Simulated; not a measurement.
# HfO2 with Al replacing Hf — gradients around a point defect

Defect: Al replacing Hf, cell charge -1, 48 atoms; a supercell of HfO2 (baddeleyite type, P2_1/c) built from an entry of the Crystallography Open Database (COD), with the ions relaxed around the defect (PBE).

```yaml
crystal:
  lattice:
    - [-5.97666, 5.18570, 5.21387]
    - [4.25934, -5.18570, 5.21387]
    - [5.97666, 5.18570, -5.21387]
  atoms:
    - { symbol: Al, position: [0.09941, 0.20904, 0.13545] }
    - { symbol: Hf, position: [0.62751, 0.74331, 0.15568] }
    - { symbol: Hf, position: [0.62650, 0.24279, 0.66166] }
    - { symbol: Hf, position: [0.12519, 0.74300, 0.66114] }
    - { symbol: Hf, position: [0.41144, 0.50335, 0.62201] }
    - { symbol: Hf, position: [0.91932, 0.00754, 0.63626] }
    - { symbol: Hf, position: [0.92315, 0.50243, 0.13436] }
    - { symbol: Hf, position: [0.41119, 0.01708, 0.13831] }
    - { symbol: Hf, position: [0.87241, 0.75598, 0.83944] }
    - { symbol: Hf, position: [0.37505, 0.25793, 0.83949] }
    - { symbol: Hf, position: [0.37696, 0.75350, 0.34244] }
    - { symbol: Hf, position: [0.87570, 0.25696, 0.33817] }
    - { symbol: Hf, position: [0.57676, 0.49314, 0.36353] }
    - { symbol: Hf, position: [0.08363, 0.99205, 0.36015] }
    - { symbol: Hf, position: [0.08555, 0.49164, 0.87014] }
    - { symbol: Hf, position: [0.58277, 0.99117, 0.86896] }
    - { symbol: O, position: [0.62125, 0.46241, 0.60599] }
    - { symbol: O, position: [0.11904, 0.96215, 0.60217] }
    - { symbol: O, position: [0.12782, 0.45128, 0.11687] }
    - { symbol: O, position: [0.61571, 0.96611, 0.10546] }
    - { symbol: O, position: [0.13959, 0.28818, 0.38640] }
    - { symbol: O, position: [0.64431, 0.79258, 0.40135] }
    - { symbol: O, position: [0.64083, 0.28842, 0.90810] }
    - { symbol: O, position: [0.13760, 0.78629, 0.90445] }
    - { symbol: O, position: [0.41585, 0.57258, 0.43087] }
    - { symbol: O, position: [0.88908, 0.04147, 0.39694] }
    - { symbol: O, position: [0.88663, 0.53596, 0.90160] }
    - { symbol: O, position: [0.38048, 0.03789, 0.89903] }
    - { symbol: O, position: [0.85864, 0.71378, 0.59485] }
    - { symbol: O, position: [0.35749, 0.21277, 0.59180] }
    - { symbol: O, position: [0.35831, 0.71350, 0.09542] }
    - { symbol: O, position: [0.86101, 0.20739, 0.09114] }
    - { symbol: O, position: [0.32593, 0.21543, 0.20168] }
    - { symbol: O, position: [0.84051, 0.70611, 0.19846] }
    - { symbol: O, position: [0.83865, 0.20558, 0.70236] }
    - { symbol: O, position: [0.33638, 0.70542, 0.70171] }
    - { symbol: O, position: [0.49215, 0.54160, 0.87812] }
    - { symbol: O, position: [0.99183, 0.04364, 0.88350] }
    - { symbol: O, position: [0.99070, 0.54298, 0.38213] }
    - { symbol: O, position: [0.49377, 0.04524, 0.38394] }
    - { symbol: O, position: [0.66246, 0.79426, 0.80652] }
    - { symbol: O, position: [0.16130, 0.29206, 0.79809] }
    - { symbol: O, position: [0.16164, 0.78916, 0.29434] }
    - { symbol: O, position: [0.65804, 0.29352, 0.29883] }
    - { symbol: O, position: [0.50542, 0.45884, 0.11645] }
    - { symbol: O, position: [0.00593, 0.95817, 0.11453] }
    - { symbol: O, position: [0.00628, 0.45483, 0.61932] }
    - { symbol: O, position: [0.50283, 0.95946, 0.62036] }
```

Atoms are numbered from 1 in the order listed; like atoms form one site, named after its first atom.

The defect sits at fractional position (0.0994, 0.2090, 0.1355).

All values are calculated (DFT, PBE, plane waves and PAW (field gradients read without the response of the frozen cores, which leaves them typically 4 to 6 % off), scalar-relativistic, 420 eV cutoff, Γ-centred 3×4×3 k-points, Fermi–Dirac smearing 0.01 eV, cell charge -1), not measured.

C_Q = eQV_zz/h, which is 24.18 MHz for Q = 1 b and V_zz = 10²¹ V/m²; η = (V_xx − V_yy)/V_zz.

Moments used: Q(27Al) = 146.6 mb; Q(17O) = -25.58 mb; Q(177Hf) = 3365 mb.

Q: List the sites by distance from the defect with their parameters.

A: The run is not spin-polarised.

```json
{"site": "Al", "atoms alike": "1", "distance (Å)": "0.00", "V_zz (10²¹ V/m²)": "1.03", "η": "0.98", "C_Q (MHz)": "3.64"}
{"site": "O38", "atoms alike": "1", "distance (Å)": "1.87", "V_zz (10²¹ V/m²)": "2.30", "η": "0.89", "C_Q (MHz)": "-1.43"}
{"site": "O46", "atoms alike": "1", "distance (Å)": "1.94", "V_zz (10²¹ V/m²)": "1.43", "η": "0.98", "C_Q (MHz)": "-0.886"}
{"site": "O33", "atoms alike": "1", "distance (Å)": "1.96", "V_zz (10²¹ V/m²)": "4.18", "η": "0.59", "C_Q (MHz)": "-2.58"}
{"site": "O21", "atoms alike": "1", "distance (Å)": "2.06", "V_zz (10²¹ V/m²)": "1.68", "η": "0.54", "C_Q (MHz)": "-1.04"}
{"site": "O19", "atoms alike": "1", "distance (Å)": "2.07", "V_zz (10²¹ V/m²)": "2.84", "η": "0.44", "C_Q (MHz)": "-1.76"}
{"site": "O32", "atoms alike": "1", "distance (Å)": "2.12", "V_zz (10²¹ V/m²)": "2.04", "η": "0.32", "C_Q (MHz)": "-1.26"}
{"site": "O25", "atoms alike": "1", "distance (Å)": "2.78", "V_zz (10²¹ V/m²)": "-3.90", "η": "0.27", "C_Q (MHz)": "2.41"}
{"site": "Hf9", "atoms alike": "1", "distance (Å)": "3.10", "V_zz (10²¹ V/m²)": "13.16", "η": "0.65", "C_Q (MHz)": "1071"}
{"site": "Hf14", "atoms alike": "1", "distance (Å)": "3.29", "V_zz (10²¹ V/m²)": "12.26", "η": "0.65", "C_Q (MHz)": "998"}
{"site": "Hf12", "atoms alike": "1", "distance (Å)": "3.41", "V_zz (10²¹ V/m²)": "11.48", "η": "0.47", "C_Q (MHz)": "934"}
{"site": "Hf7", "atoms alike": "1", "distance (Å)": "3.41", "V_zz (10²¹ V/m²)": "10.13", "η": "0.25", "C_Q (MHz)": "824"}
{"site": "Hf3", "atoms alike": "1", "distance (Å)": "5.09", "V_zz (10²¹ V/m²)": "13.16", "η": "0.28", "C_Q (MHz)": "1070"}
{"site": "O37", "atoms alike": "1", "distance (Å)": "5.44", "V_zz (10²¹ V/m²)": "1.39", "η": "0.73", "C_Q (MHz)": "-0.857"}
```

The nearest sites are listed, then the nearest (where missing) and the farthest of each element: 14 of 48 sites, with |V_zz| up to 18.32 on the others.

In the pure host the sites of Hf and O aren't cubic and carry a gradient already, which isn't given here, so their values aren't the defect's effect alone.

The impurity has 6 O at 1.87–2.12 Å.

The defect repeats with the cell of 48 atoms, so it feels its images. Hf3 and O37 lie about as near to a second image as to the first, so V_zz and η there (zeros too) aren't those beside a lone defect. A uniform background compensates the cell's charge. Without spin–orbit coupling the gradients at and beside Hf can be off by some per cent, at some sites by more. Where η is near 1 the sign of V_zz means little.

The relaxation (8 steps) took 36 min of wall time (2.4 h of CPU time) and 6.5 GiB at its peak, on 4 threads of Arm Neoverse N1 (aarch64; 36 cores open to the job, memory cap 8.0 GiB, no GPU), a shared host with a load of 0.8 a core.
